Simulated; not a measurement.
# Structure relaxation of Ca₂Ge

Computed with DFT PBE, scalar-relativistic, plane waves, PAW.

The start is a database structure of Ca₂Ge, space group Pnma (No. 62).

Input of the last, converged step (default PAW datasets):

```yaml
crystal:
  lattice:
    - [7.64863662, 0.0, 0.0]
    - [0.0, 4.85146523, 0.0]
    - [0.0, 0.0, 9.01366223]
  atoms:
    - { symbol: Ca, position: [0.34559482, 0.75, 0.07621743] }
    - { symbol: Ca, position: [0.65440518, 0.25, 0.92378257] }
    - { symbol: Ca, position: [0.84559482, 0.75, 0.42378257] }
    - { symbol: Ca, position: [0.15440518, 0.25, 0.57621743] }
    - { symbol: Ca, position: [0.48183953, 0.75, 0.67826677] }
    - { symbol: Ca, position: [0.51816047, 0.25, 0.32173323] }
    - { symbol: Ca, position: [0.98183953, 0.75, 0.82173323] }
    - { symbol: Ca, position: [0.01816047, 0.25, 0.17826677] }
    - { symbol: Ge, position: [0.74652398, 0.75, 0.102216] }
    - { symbol: Ge, position: [0.25347602, 0.25, 0.897784] }
    - { symbol: Ge, position: [0.24652398, 0.75, 0.397784] }
    - { symbol: Ge, position: [0.75347602, 0.25, 0.602216] }
basis:
  ecutwfc: 420
kpoints:
  mp_grid: { grid: [6, 8, 4] }
hamiltonian:
  xc: pbe
scf:
  occupations: { method: gaussian, width: 0.01 }
output:
  forces: true
  stress: true
  eigenvalues: true
relax:
  adjacent_minimum: "off"
  f_tol: 0.01
  max_steps: 80
  cell: { stress_tol: 0.05 }
```

Launched as:

```bash
dft run input.yaml --threads 1 --pin off --max-ram 2560MiB --backend cpu --events-out ev --progress --plain --runs-dir out
```

The run took 9.3 min on 1 thread of Arm Neoverse V1, on a shared host, peak memory 1.2 GiB.

End of the output:

```
SCF converged after 6 iterations
Free energy (F): -31722.261224 eV
Harris-Foulkes:  -31722.261224 eV  (|F-HF|=1.09e-11)
Internal energy: -31722.261224 eV  (E = F + TS)
E sigma→0 (E₀):  -31722.261224 eV
Fermi energy:    7.400781 eV
--- Per-component energies (eV) ---
  E_band       = -1756.219444
  E_kinetic    = 2667.931700
  E_local      = -16166.598309  (includes V_loc(G=0)·N_el)
  E_nonlocal   = 2179.830129
  E_hartree    = 6478.103240
  E_xc         = -1400.217295
  E_vxc        = -1628.011515  (∫ρ·V_xc dr)
  E_paw        = -14944.428097  (= ΣΔE_a)
  E_vpaw       = -1765.579298  (= ΣTr[D̂ρ^β])
  E_aug_tail   = 0.001196  (compensation charges beyond the density's cutoff)
  E_ewald      = -10536.883789
  E_smearing   =  0.000000  (= −TS)
  E_closure    = 0.000000  (closes the sum)
  Σ components = -31722.261224   (vs F -31722.261224, Δ=0.00e0)
--- Forces (eV/Å), atoms counted from 1 ---
  atom   1  Ca     0.00106017     0.00000000     0.00012103
  atom   2  Ca    -0.00106017     0.00000000    -0.00012103
  atom   3  Ca     0.00106017     0.00000000    -0.00012103
  atom   4  Ca    -0.00106017     0.00000000     0.00012103
  atom   5  Ca     0.00290080     0.00000000     0.00203216
  atom   6  Ca    -0.00290080     0.00000000    -0.00203216
  atom   7  Ca     0.00290080     0.00000000    -0.00203216
  atom   8  Ca    -0.00290080     0.00000000     0.00203216
  atom   9  Ge     0.00078424     0.00000000     0.00464061
  atom  10  Ge    -0.00078424     0.00000000    -0.00464061
  atom  11  Ge     0.00078424     0.00000000    -0.00464061
  atom  12  Ge    -0.00078424     0.00000000     0.00464061
  max |Σ_I F_I| component: 6.07e-18 eV/Å
--- Stress (GPa, compression-positive) ---
       -0.002148       0.000000       0.000000
        0.000000      -0.008084       0.000000
        0.000000       0.000000      -0.001383
  P = ⅓ Tr σ = -0.0039 GPa (-0.039 kbar)
--- Relaxed structure (4 steps of the walk, 4 accepted, 1 SCFs on fresh bases) ---
  F+E_penalty+E_count = -31722.26122448 eV   max|allowed force component| = 4.641e-3 eV/Å   (the final SCF, on the basis selected at the relaxed cell)
  cell:  # Å, volume = 338.4419 Å³
    - [7.670136, 0.0, 0.0]
    - [0.0, 4.858162, 0.0]
    - [0.0, 0.0, 9.082576]
  atoms:
    - { symbol: Ca, position: [0.346370, 0.750000, 0.074608] }
    - { symbol: Ca, position: [0.653630, 0.25, 0.925392] }
    - { symbol: Ca, position: [0.846370, 0.750000, 0.425392] }
    - { symbol: Ca, position: [0.153630, 0.25, 0.574608] }
    - { symbol: Ca, position: [0.480553, 0.750000, 0.677281] }
    - { symbol: Ca, position: [0.519447, 0.25, 0.322719] }
    - { symbol: Ca, position: [0.980553, 0.750000, 0.822719] }
    - { symbol: Ca, position: [0.019447, 0.25, 0.177281] }
    - { symbol: Ge, position: [0.747474, 0.750000, 0.104597] }
    - { symbol: Ge, position: [0.252526, 0.25, 0.895403] }
    - { symbol: Ge, position: [0.247474, 0.750000, 0.395403] }
    - { symbol: Ge, position: [0.752526, 0.25, 0.604597] }
```

Absolute energies hang on the potentials; compare differences alone.

The result has space group Pnma (No. 62). Around Ca on Wyckoff site c (4 atoms of the primitive cell) lie 4 Ge at 3.01–3.09 Å and 8 Ca at 3.57–3.75 Å; around Ca on Wyckoff site c (4 atoms of the primitive cell) lie 3 Ge at 3.12–3.27 Å, 2 Ca at 3.57 Å and 2 Ge at 3.59 Å (next Ca at 3.61 Å); Ge has 7 Ca at 3.01–3.27 Å and 2 Ca at 3.59 Å.

Against the elements it lies at -0.621 eV/atom. Formation energies are uncorrected and refer to the elements' standard structures at the same level.

Symmetry constrained the relaxation, so the result can be a saddle point.